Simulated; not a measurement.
YNi2P2 single point

The input, for the program (plane waves, PAW):

```yaml
crystal:
  lattice:
    - [0.0, 3.829287, 0.0]
    - [3.829287, 0.0, 0.0]
    - [1.914644, 1.914644, -4.630074]
  atoms:
    - { symbol: P, position: [0.375, 0.375, 0.25] }
    - { symbol: P, position: [0.625, 0.625, 0.75] }
    - { symbol: Ni, position: [0.75, 0.25, 0.5] }
    - { symbol: Ni, position: [0.25, 0.75, 0.5] }
    - { symbol: "Y", position: [0.0, 0.0, 0.0] }
  symmetry: { tolerance: 0.0003 }
kpoints:
  mp_grid: { grid: [7, 7, 7], shift: [0, 0, 0] }
  band_path:
    path:
      - [0.0, 0.0, 0.0]
      - [0.5, 0.5, 0.5]
      - [0.5, 0.5, 0.25]
      - [0.0, 0.5, 0.0]
      - [0.0, 0.0, 0.0]
      - [0.0, 0.0, -0.5]
      - [0.0, 0.41449924, -0.29275038]
      - [0.0, 0.58550076, 0.29275038]
      - [0.0, 0.0, 0.0]
      - [0.5, 0.5, 0.5]
      - [0.41449924, 0.58550076, 0.5]
    npoints: 6
magnetization:
  spin_polarized: false
scf:
  occupations: { method: gaussian, width: 0.0149 }
  lower_state_search: "off"
  max_iter: 200
hamiltonian:
  pseudopotentials: { kind: paw }
  xc: pbe
basis:
  ecutwfc: 420
  fft_grid_basis: typed
output:
  forces: true
  stress: true
  eigenvalues: true
  bader: true
  populations: true
  elf: true
  write_potential: true
  volumetric_format: npy
  dos:
    e_range: [-12, 8]
    de: 0.05
    projected: { site_lists: { Ni: [Ni], P: [P], "Y": ["Y"] } }
checkpoint:
  read: saved_state
```

The run starts from an earlier solution of this cell. 

Output (shortened):

```
SCF iter   1: F=—  Δρ=1.74e-3  dr2=1.37e-3
SCF iter   2: F=—  Δρ=9.13e-4  dr2=4.32e-4
SCF iter   3: F=—  Δρ=2.03e-4  dr2=2.21e-5
SCF iter   4: F=—  Δρ=7.67e-5  dr2=2.86e-6
SCF iter   5: F=—  Δρ=1.53e-5  dr2=1.24e-7
SCF iter   6: F=-17044.5674 eV  Δρ=5.54e-6  dr2=1.59e-8
Free energy (F): -17044.5674 eV
Harris-Foulkes:  -17044.5674 eV  (|F-HF|=1.02e-8)
Internal energy: -17044.5673 eV  (E = F + TS)
E sigma→0 (E₀):  -17044.5674 eV
Entropy (-TS):   -0.0001 eV (-0.028 meV/atom)
Fermi energy:    15.9336 eV
--- Forces (eV/Å), atoms counted from 1 ---
  atom   1  P      0.0000     0.0000     0.4407
  atom   2  P      0.0000     0.0000    -0.4407
  atom   3  Ni     0.0000     0.0000     0.0000
  atom   4  Ni     0.0000     0.0000     0.0000
  atom   5  Y      0.0000     0.0000     0.0000
--- Stress (GPa, compression-positive) ---
        7.5230       0.0000       0.0000
        0.0000       7.5230       0.0000
        0.0000       0.0000       7.1053
  P = ⅓ Tr σ = 7.3838 GPa (73.838 kbar)
```

Origin: a database entry at a rescaled volume. Caveats: no spin polarisation, so a magnetic state may lie lower.

Time and hardware: the run behind this (5 atoms in its input) needed 55 s of wall time on one thread (processor not recorded). The program was a development build.
